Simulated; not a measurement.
BAs: levels along high-symmetry lines

```yaml
crystal:
  lattice:
    - [0.00000, 2.38850, 2.38850]
    - [2.38850, 0.00000, 2.38850]
    - [2.38850, 2.38850, 0.00000]
  atoms:
    - { symbol: B, position: [0.00000, 0.00000, 0.00000] }
    - { symbol: As, position: [0.75000, 0.75000, 0.75000] }
```

Atoms are numbered in the order listed.

The cell is COD entry 9008833, as deposited and not checked against the literature; nothing was relaxed.

Computed with DFT, r2SCAN, all-electron LAPW, scalar-relativistic.

Sampling and basis: a Γ-centred 13×13×13 k mesh, Fermi–Dirac smearing of 0.05 eV, basis error target 0.5 meV/atom, no spin polarisation.

Points in fractions of the reciprocal vectors of this cell: Γ (0, 0, 0), X (-0.5, -0.5, 0), U (-0.375, -0.375, 0.25), K (-0.375, 0, 0.375), L (0, 0, 0.5), W (-0.5, -0.25, 0.25). The path joins them by straight lines in the order Γ–X–U–K–Γ–L–W–X; legs that retrace an earlier one aren't tabulated. Energies are in eV from the top of the valence band.

Metal or insulator at this level of theory?

An insulator or semiconductor: gap 1.37 eV, indirect from Γ to the line Γ–X (-0.5, -0.5, 0).

Tabulate bands 11 to 16, counted from the lowest band of the run, along the path.


```json
{"k (1/Å)": "0.00", "point": "Γ", "band 11": "-16.16", "band 12": "0.00", "band 13": "0.00", "band 14": "0.00", "band 15": "3.44", "band 16": "3.44"}
{"k (1/Å)": "0.26", "point": "", "band 11": "-15.93", "band 12": "-1.05", "band 13": "-0.89", "band 14": "-0.89", "band 15": "2.97", "band 16": "4.59"}
{"k (1/Å)": "0.53", "point": "", "band 11": "-15.25", "band 12": "-3.16", "band 13": "-2.26", "band 14": "-2.26", "band 15": "2.19", "band 16": "5.74"}
{"k (1/Å)": "0.79", "point": "", "band 11": "-14.14", "band 12": "-5.51", "band 13": "-3.37", "band 14": "-3.37", "band 15": "1.59", "band 16": "3.99"}
{"k (1/Å)": "1.05", "point": "", "band 11": "-12.72", "band 12": "-7.75", "band 13": "-4.07", "band 14": "-4.07", "band 15": "1.37", "band 16": "2.52"}
{"k (1/Å)": "1.32", "point": "X", "band 11": "-11.70", "band 12": "-9.06", "band 13": "-4.31", "band 14": "-4.31", "band 15": "1.61", "band 16": "1.70"}
{"k (1/Å)": "1.41", "point": "", "band 11": "-11.69", "band 12": "-9.04", "band 13": "-4.48", "band 14": "-4.29", "band 15": "1.67", "band 16": "1.92"}
{"k (1/Å)": "1.50", "point": "", "band 11": "-11.67", "band 12": "-8.99", "band 13": "-4.90", "band 14": "-4.21", "band 15": "1.75", "band 16": "2.61"}
{"k (1/Å)": "1.59", "point": "", "band 11": "-11.66", "band 12": "-8.91", "band 13": "-5.41", "band 14": "-4.08", "band 15": "1.88", "band 16": "3.59"}
{"k (1/Å)": "1.69", "point": "", "band 11": "-11.68", "band 12": "-8.80", "band 13": "-5.88", "band 14": "-3.91", "band 15": "2.06", "band 16": "4.74"}
{"k (1/Å)": "1.78", "point": "U", "band 11": "-11.76", "band 12": "-8.67", "band 13": "-6.21", "band 14": "-3.69", "band 15": "2.28", "band 16": "5.98"}
{"k (1/Å)": "1.94", "point": "", "band 11": "-11.83", "band 12": "-8.57", "band 13": "-6.19", "band 14": "-3.90", "band 15": "2.97", "band 16": "6.64"}
{"k (1/Å)": "2.10", "point": "", "band 11": "-11.89", "band 12": "-8.50", "band 13": "-5.96", "band 14": "-4.38", "band 15": "4.42", "band 16": "6.46"}
{"k (1/Å)": "2.26", "point": "", "band 11": "-11.89", "band 12": "-8.50", "band 13": "-5.96", "band 14": "-4.38", "band 15": "4.42", "band 16": "6.46"}
{"k (1/Å)": "2.42", "point": "", "band 11": "-11.83", "band 12": "-8.57", "band 13": "-6.19", "band 14": "-3.90", "band 15": "2.97", "band 16": "6.64"}
{"k (1/Å)": "2.59", "point": "K", "band 11": "-11.76", "band 12": "-8.67", "band 13": "-6.21", "band 14": "-3.69", "band 15": "2.28", "band 16": "5.98"}
{"k (1/Å)": "2.86", "point": "", "band 11": "-12.61", "band 12": "-7.94", "band 13": "-6.09", "band 14": "-2.80", "band 15": "3.17", "band 16": "7.72"}
{"k (1/Å)": "3.14", "point": "", "band 11": "-13.96", "band 12": "-6.43", "band 13": "-4.83", "band 14": "-1.73", "band 15": "4.08", "band 16": "5.92"}
{"k (1/Å)": "3.42", "point": "", "band 11": "-15.14", "band 12": "-4.26", "band 13": "-3.03", "band 14": "-0.76", "band 15": "4.29", "band 16": "4.56"}
{"k (1/Å)": "3.70", "point": "", "band 11": "-15.90", "band 12": "-1.73", "band 13": "-1.08", "band 14": "-0.18", "band 15": "3.72", "band 16": "3.86"}
{"k (1/Å)": "3.98", "point": "Γ", "band 11": "-16.16", "band 12": "0.00", "band 13": "0.00", "band 14": "0.00", "band 15": "3.44", "band 16": "3.44"}
{"k (1/Å)": "4.21", "point": "", "band 11": "-15.99", "band 12": "-1.47", "band 13": "-0.32", "band 14": "-0.32", "band 15": "3.68", "band 16": "3.87"}
{"k (1/Å)": "4.44", "point": "", "band 11": "-15.48", "band 12": "-3.96", "band 13": "-0.93", "band 14": "-0.93", "band 15": "3.50", "band 16": "4.64"}
{"k (1/Å)": "4.66", "point": "", "band 11": "-14.67", "band 12": "-6.36", "band 13": "-1.47", "band 14": "-1.47", "band 15": "3.22", "band 16": "5.07"}
{"k (1/Å)": "4.89", "point": "", "band 11": "-13.70", "band 12": "-8.33", "band 13": "-1.82", "band 14": "-1.82", "band 15": "3.03", "band 16": "5.10"}
{"k (1/Å)": "5.12", "point": "L", "band 11": "-13.13", "band 12": "-9.24", "band 13": "-1.94", "band 14": "-1.94", "band 15": "2.97", "band 16": "5.06"}
{"k (1/Å)": "5.31", "point": "", "band 11": "-13.03", "band 12": "-9.15", "band 13": "-2.69", "band 14": "-2.16", "band 15": "3.51", "band 16": "4.91"}
{"k (1/Å)": "5.49", "point": "", "band 11": "-12.73", "band 12": "-8.90", "band 13": "-4.11", "band 14": "-2.80", "band 15": "4.13", "band 16": "4.89"}
{"k (1/Å)": "5.68", "point": "", "band 11": "-12.28", "band 12": "-8.60", "band 13": "-5.38", "band 14": "-3.72", "band 15": "4.55", "band 16": "5.35"}
{"k (1/Å)": "5.86", "point": "", "band 11": "-11.78", "band 12": "-8.50", "band 13": "-5.96", "band 14": "-4.72", "band 15": "5.15", "band 16": "6.10"}
{"k (1/Å)": "6.05", "point": "W", "band 11": "-11.53", "band 12": "-8.60", "band 13": "-5.73", "band 14": "-5.43", "band 15": "5.70", "band 16": "6.46"}
{"k (1/Å)": "6.18", "point": "", "band 11": "-11.55", "band 12": "-8.66", "band 13": "-5.61", "band 14": "-5.34", "band 15": "4.89", "band 16": "5.26"}
{"k (1/Å)": "6.31", "point": "", "band 11": "-11.59", "band 12": "-8.79", "band 13": "-5.27", "band 14": "-5.10", "band 15": "3.69", "band 16": "3.91"}
{"k (1/Å)": "6.44", "point": "", "band 11": "-11.64", "band 12": "-8.93", "band 13": "-4.84", "band 14": "-4.76", "band 15": "2.63", "band 16": "2.77"}
{"k (1/Å)": "6.58", "point": "", "band 11": "-11.68", "band 12": "-9.03", "band 13": "-4.47", "band 14": "-4.44", "band 15": "1.89", "band 16": "1.99"}
{"k (1/Å)": "6.71", "point": "X", "band 11": "-11.70", "band 12": "-9.06", "band 13": "-4.31", "band 14": "-4.31", "band 15": "1.61", "band 16": "1.70"}
```

The run behind this (2 atoms in its input) took 23 s (wall time) on one thread (processor not recorded). The program was a development build.
